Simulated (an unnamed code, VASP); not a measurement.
One calculation of TiSi, two programs

File INCAR:

```
PREC = Accurate
ENCUT = 600
EDIFF = 1E-6
ISMEAR = -1
SIGMA = 0.05
LREAL = False
LASPH = True
NELM = 80
ALGO = Normal
ISIF = 2
LWAVE = False
LCHARG = False
LMAXMIX = 4
GGA = PE
```

KPOINTS

```
Automatic mesh
0
Gamma
  7 10 10
```

POSCAR

```
TiSi
1.0
    3.7989490000      0.0000000000      0.0000000000
    0.0000000000      1.8066970000      2.1394810000
    0.0000000000     -1.8066970000      2.1394810000
Ti Si
1 1
Direct
    0.0000000000      0.0448360000      0.0448360000
    0.5000000000      0.5566640000      0.5566640000
```

The input KPOINTS_OPT:

```
path GXSRAZGYX1A1TY,ZT
20
line-mode
reciprocal
 0.0000000000  0.0000000000  0.0000000000  G
 0.0000000000  0.4282763720 -0.4282763720  X

 0.0000000000  0.4282763720 -0.4282763720  X
 0.0000000000  0.0000000000 -0.5000000000  S

 0.0000000000  0.0000000000 -0.5000000000  S
-0.5000000000  0.0000000000 -0.5000000000  R

-0.5000000000  0.0000000000 -0.5000000000  R
-0.5000000000  0.4282763720 -0.4282763720  A

-0.5000000000  0.4282763720 -0.4282763720  A
-0.5000000000  0.0000000000  0.0000000000  Z

-0.5000000000  0.0000000000  0.0000000000  Z
 0.0000000000  0.0000000000  0.0000000000  G

 0.0000000000  0.0000000000  0.0000000000  G
 0.0000000000 -0.5000000000 -0.5000000000  Y

 0.0000000000 -0.5000000000 -0.5000000000  Y
 0.0000000000 -0.4282763720 -0.5717236280  X1

 0.0000000000 -0.4282763720 -0.5717236280  X1
-0.5000000000 -0.4282763720 -0.5717236280  A1

-0.5000000000 -0.4282763720 -0.5717236280  A1
-0.5000000000 -0.5000000000 -0.5000000000  T

-0.5000000000 -0.5000000000 -0.5000000000  T
 0.0000000000 -0.5000000000 -0.5000000000  Y

-0.5000000000  0.0000000000  0.0000000000  Z
-0.5000000000 -0.5000000000 -0.5000000000  T
```

File input.yaml:

```yaml
crystal:
  lattice:
    - [3.798949, 0.0, 0.0]
    - [0.0, 1.806697, 2.139481]
    - [0.0, -1.806697, 2.139481]
  atoms:
    - { symbol: Ti, position: [0.0, 0.044836, 0.044836] }
    - { symbol: Si, position: [0.5, 0.556664, 0.556664] }
hamiltonian:
  xc: pbe
  pseudopotentials: { kind: paw }
kpoints:
  mp_grid: { grid: [7, 10, 10] }
  band_path:
    path:
      - [[0.0, 0.0, 0.0], [0.0, 0.428276372, -0.428276372], [0.0, 0.0, -0.5], [-0.5, 0.0, -0.5], [-0.5, 0.428276372, -0.428276372], [-0.5, 0.0, 0.0], [0.0, 0.0, 0.0], [0.0, -0.5, -0.5], [0.0, -0.428276372, -0.571723628], [-0.5, -0.428276372, -0.571723628], [-0.5, -0.5, -0.5], [0.0, -0.5, -0.5]]
      - [[-0.5, 0.0, 0.0], [-0.5, -0.5, -0.5]]
    npoints: 14
scf:
  occupations: { method: fermi_dirac, width: 0.05 }
  n_extra_bands: 6
output:
  forces: true
  stress: true
  eigenvalues: true
  fatbands: false
  write_density: true
  write_potential: true
  elf: true
  volumetric_format: npy
```

The cell comes from a database or a generator and needn't be the stable form of this composition.

Alike in both runs: task band structure; functional PBE; k mesh 7 × 10 × 10; occupations fermi-dirac, width 0.05 eV; no spin polarisation.

```csv
,VASP,unnamed code
version,VASP 6.6.1,unnamed code
potentials or method,"VASP PAW PBE potentials, release 64 (Ti_sv_GW, Si_GW)",unnamed-code PAW
plane-wave cutoff (eV),600,420
valence electrons in the cell,16,16
```

|  | VASP | unnamed code | unnamed code less VASP |
| --- | --- | --- | --- |
| gap on the k mesh at the Fermi level (eV) | none | none | - |
| pressure (GPa) | -0.9 | -0.1 | +0.74 |
| largest component of the traceless stress (GPa) | 1.05 | 1.03 | -0.023 |
| rms of the force components (eV/Å) | 0.026 | 0.026 | +0.0001 |

Atom by atom the forces differ by 0.000 eV/Å (rms over components). A gap of «none» marks a metal or a gap that the smearing closes.

Run times:

|  | VASP | unnamed code |
| --- | --- | --- |
| wall time | not given | 5.3 s |
| run on | 1 core | 2 threads |
| processor | Intel Xeon Platinum 8488C (Sapphire Rapids) | Arm Neoverse V1 |
| launch command | `mpirun -np 1 vasp_std > vasp.out` | `dft run input.yaml --threads 2 --pin off --max-ram 5632MiB --backend cpu --events-out ev --progress --plain --runs-dir out` |

Each run was timed once on a host shared with other jobs, which can slow it. A time includes anything else that the run computed. The unnamed code was a development build.
